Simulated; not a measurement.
**KCl across functionals**

```xyz
2
Lattice="3.6340 0.0000 0.0000 0.0000 3.6340 0.0000 0.0000 0.0000 3.6340" Properties=species:S:1:pos:R:3 pbc="T T T"
K     0.0000    0.0000    0.0000
Cl    1.8170    1.8170    1.8170
```

Atoms are numbered in the order listed.

Conventional cell: a = 3.634 Å, b = 3.634 Å, c = 3.634 Å, α = 90.00°, β = 90.00°, γ = 90.00°. K (atom 1) is surrounded by 8 Cl at 3.15 Å. Around Cl (atom 2) lie 8 K at 3.15 Å.

The cell is COD entry 1000050, as deposited and not checked against the literature; nothing was relaxed.

One fixed cell is solved with several functionals by LAPW (all electrons), scalar-relativistically. A positive pressure means that the functional wants a larger cell.

Settings: a Γ-centred 7×7×7 k mesh, Fermi–Dirac smearing of 0.01 eV, basis error target 1 meV/atom, no spin polarisation.

Question: One of the runs gave P (GPa) = 4.46, gap over the k mesh and a high-symmetry path (eV) = 5.58, lowest level at Γ above −25 eV, from the valence-band top or, without a gap, the Fermi level (eV) = -12.91. Which setting was it?
A. LDA
B. PBE
C. PBEsol
D. r²SCAN

Answer: B. The full set:
```csv
setting,P (GPa),gap over the k mesh and a high-symmetry path (eV),"lowest level at Γ above −25 eV, from the valence-band top or, without a gap, the Fermi level (eV)"
PBE,4.46,5.58,-12.91
LDA,0.05,5.13,-12.86
PBEsol,2.28,5.37,-12.90
r²SCAN,3.30,6.40,-13.48
```

Cost: 4 timed runs behind this (inputs of 2 atoms) took 4.8 to 9 s of wall time each, on one thread of Arm Neoverse N1 (where recorded). Launch command of the longest: `dft run input.yaml --threads 1 --pin off --max-ram 2048MiB --backend cpu --events-out ev --progress --plain --runs-dir out`. Some hosts were shared, so the times are rough. The program was a development build.
